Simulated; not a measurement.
Two runs on CuCl

Structure from Materials Project entry mp-22914 (possibly hypothetical), not relaxed further. The listed cell was then made from it by scaling, straining or moving an atom.

First run: DFT, r2SCAN, all-electron LAPW, scalar-relativistic.

Command: `dft run input.yaml --threads 1 --pin off --max-ram 2048MiB --backend cpu --events-out ev --progress --plain --runs-dir out` The run took about 44 s on 1 thread of a shared machine.

```yaml
crystal:
  lattice:
    - [1.9426659095, 1.1215986858, 3.1142373149]
    - [-1.9426659095, 1.1215986858, 3.1142373149]
    - [0.0, -2.2431973716, 3.1142373149]
  atoms:
    - { symbol: Cu, position: [0.01130603, 0.01130603, 0.01130603] }
    - { symbol: Cl, position: [0.75569264, 0.75569264, 0.75569264] }
kpoints:
  mp_grid: { grid: [10, 10, 10] }
scf:
  occupations: { method: fermi_dirac, width: 0.03 }
hamiltonian:
  xc: r2scan
  pseudopotentials: { kind: all_electron, lapw: { basis_error: 0.001 } }
output:
  forces: true
  stress: true
  eigenvalues: true
```

Result: converged; pressure -2.91 GPa; largest force 0.015 eV/Å; gap on the k mesh 0.83 eV; 7 SCF iterations.

A second run of a changed input logged this at its end:

```
Error: inconsistent input (scf.n_extra_bands, scf.occupations.method): n_bands = 17 leaves no empty band above the 17 bands per channel that the deck's 34 electrons occupy, and the occupations search for the Fermi level (a smearing at a finite width, or tetrahedra): a level found among occupied bands alone can fill a metal as an insulator; raise scf.n_extra_bands until at least 18 bands are solved (omitted, it auto-derives to 22) (see scf.n_extra_bands in the input reference)
```

**Question.** What was wrong with the input?

**Answer.** Too few bands, by this change (others could give a like log):
```diff
@@ -10,5 +10,7 @@
   mp_grid: { grid: [10, 10, 10] }
 scf:
-  occupations: { method: fermi_dirac, width: 0.03 }
+  occupations: { method: fermi_dirac, width: 0.3 }
+  n_extra_bands: 0
+  max_iter: 50
 hamiltonian:
   xc: r2scan
```
